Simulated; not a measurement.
## Equation of state of MgRh from a dense series

```xyz
2
Lattice="3.0992 0.0000 0.0000 0.0000 3.0992 0.0000 0.0000 0.0000 3.0992" Properties=species:S:1:pos:R:3 pbc="T T T"
Mg    0.0000    0.0000    0.0000
Rh    1.5496    1.5496    1.5496
```

Atom numbers follow the list: Mg1, Rh2.

The cell comes from COD entry 1539836, which wasn't checked; take it as a given geometry.

Spin polarisation is left out, and whether a magnetic state lies lower isn't shown here.

The calculation used DFT, LDA, all-electron LAPW, scalar-relativistic.

The runs use a Γ-centred 13×13×13 k mesh, Fermi–Dirac smearing of 0.05 eV, basis error target 0.25 meV/atom, no spin polarisation.

The cell is scaled evenly. Fractional coordinates are held (clamped ions).

```tsv
V (Å³/atom)	P (GPa)
13.991	1.72
14.289	-1.25
14.586	-3.89
14.735	-5.10
14.884	-6.24
15.033	-7.32
15.182	-8.34
15.777	-11.86
```

Question: Fit a third-order Birch–Murnaghan curve to the pressures.

Answer: P = (3B0/2)(y^(7/2) − y^(5/2))[1 + (3/4)(B0′ − 4)(y − 1)] with y = (V0/V)^(2/3) fits within 0.01 GPa for V0 = 14.159 Å³/atom, B0 = 140.0 GPa and B0′ = 4.54.

Question: Predict the pressure at the withheld volume, 15.479 Å³/atom.

Answer: There y = 0.9423, so the fit gives -10.20 GPa; the run gave -10.20 GPa.

Timing: 9 timed runs behind this (inputs of 2 atoms) took 9.9 to 30 s of wall time each (median 11 s), on one thread of Arm Neoverse V1 or Intel Xeon 6975P-C (Granite Rapids). Launch command: `dft run input.yaml --threads 1 --pin off --max-ram 3072MiB --backend cpu --events-out ev --progress --plain --runs-dir out`. The hosts were shared, and the program was a development build.
